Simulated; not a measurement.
The system is SrHI.

```
I Sr H
1.0
     4.37100    0.00000    0.00000
     0.00000    4.37100    0.00000
     0.00000    0.00000    8.45000
I Sr H
2 2 2
Direct
  0.50000 0.00000 0.30000
  0.00000 0.50000 0.70000
  0.50000 0.00000 0.80000
  0.00000 0.50000 0.20000
  0.50000 0.50000 0.00000
  0.00000 0.00000 0.00000
```

| Quantity | Value |
| --- | --- |
| Program | unnamed code |
| Task | relaxation of cell and atoms |
| Functional | PBE |
| Potentials or basis | built-in PAW |
| Cutoff | 420 eV (not typed: the program's choice for these potentials) |
| k mesh | 6 × 6 × 3 |
| Occupations | fermi-dirac, width 0.05 eV |
| Spin | no spin polarisation |

At the start: volume 26.91 Å³/atom.

Problem. Where does the relaxation end?

Solution. It ends after 14 steps and the volume is 29.55 Å³/atom (+9.8 %); space group P4/nmm (No. 129, to 0.05 Å).

The path:
```
step  energy change (eV)  largest force (eV/Å)  volume (Å³)
   1              0.0000                1.7630       161.44
   2             -0.7748                1.0098       162.41
   3             -1.0820                0.0662       160.52
   4             -1.0890                0.0451       161.05
   5             -1.1003                0.1181       163.49
   6             -1.1128                0.1364       167.88
   7             -1.1196                0.0387       171.64
   8             -1.1202                0.0062       173.10
   9             -1.1202                0.0017       173.31
  10             -1.1251                0.0014       173.31
  11             -1.1255                0.0022       174.96
  12             -1.1255                0.0008       176.78
  13             -1.1254                0.0001       177.32
  14             -1.1262                0.0002       177.32
```

Final structure:
```yaml
crystal:
  lattice:
    - [4.27848, 0.00000, 0.00000]
    - [0.00000, 4.27848, 0.00000]
    - [0.00000, 0.00000, 9.68696]
  atoms:
    - { symbol: I, position: [0.50000, 0.00000, 0.30020] }
    - { symbol: I, position: [0.00000, 0.50000, 0.69980] }
    - { symbol: Sr, position: [0.50000, 0.00000, 0.86317] }
    - { symbol: Sr, position: [0.00000, 0.50000, 0.13683] }
    - { symbol: H, position: [0.50000, 0.50000, 0.00000] }
    - { symbol: H, position: [0.00000, 0.00000, 0.00000] }
```

Caveat: the plane-wave basis is chosen anew once the cell has moved, so the energies of steps on either side of that aren't comparable.

Run time: a run of the PBE cell relaxation behind this (6 atoms in its input) took 81 s on one thread of Intel Xeon at 2.3 GHz, with a peak memory of 0.47 GiB. Command: `dft run input.yaml --threads 1 --pin off --max-ram 3584MiB --backend cpu --events-out ev --progress --plain --runs-dir out`. The host was shared, so the time is rough. The program was a development build.
